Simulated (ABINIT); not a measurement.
TiS2:

```
Ti S
1.0
     3.41200    0.00000    0.00000
    -1.70600    2.95488    0.00000
     0.00000    0.00000    5.69500
Ti S
1 2
Direct
  0.00000 0.00000 0.00000
  0.66667 0.33333 0.75000
  0.33333 0.66667 0.25000
```

- Program: ABINIT 10.8.3 (patched build)
- Task: single point
- Functional: PBE
- Potentials or basis: JTH PAW PBE v2.0
- Cutoff: 544 eV
- k mesh: 9 × 9 × 5
- Occupations: fermi-dirac, width 0.05 eV
- Spin: no spin polarisation

On this cell: pressure 0.4 GPa; largest force 0.126 eV/Å; band gap on the k mesh none (metal or under the smearing width).

The same run follows on a disturbed copy (atoms moved at random, drawn with an rms of 0.05 Å):

```
Ti S
1.0
     3.41200    0.00000    0.00000
    -1.70600    2.95488    0.00000
     0.00000    0.00000    5.69500
Ti S
1 2
Direct
  0.01780 0.99727 0.99978
  0.66940 0.33265 0.74946
  0.33983 0.65953 0.25554
```

Q: What changes?

A: The energy (extrapolated to zero smearing) moves by +4.2 meV/atom; pressure -0.5 GPa; largest force 0.450 eV/Å; band gap on the k mesh none (metal or under the smearing width).

Forces on the atoms (eV/Å):
```
Ti  -0.061 -0.008  0.218
S    0.108 -0.046  0.227
S   -0.047  0.054 -0.445
```

Stress tensor (GPa, compression positive):
```
-0.63  0.19 -0.62
 0.19 -0.45  0.38
-0.62  0.38 -0.41
```

Cost: of two timed runs behind this (PBE single point; inputs of 3 atoms), the shorter needed 70 s of wall time and the longer 4.2 min, on one thread of Arm Neoverse V1. Launch command: `abinit run.abi > log 2>&1`. The hosts were shared with other jobs.
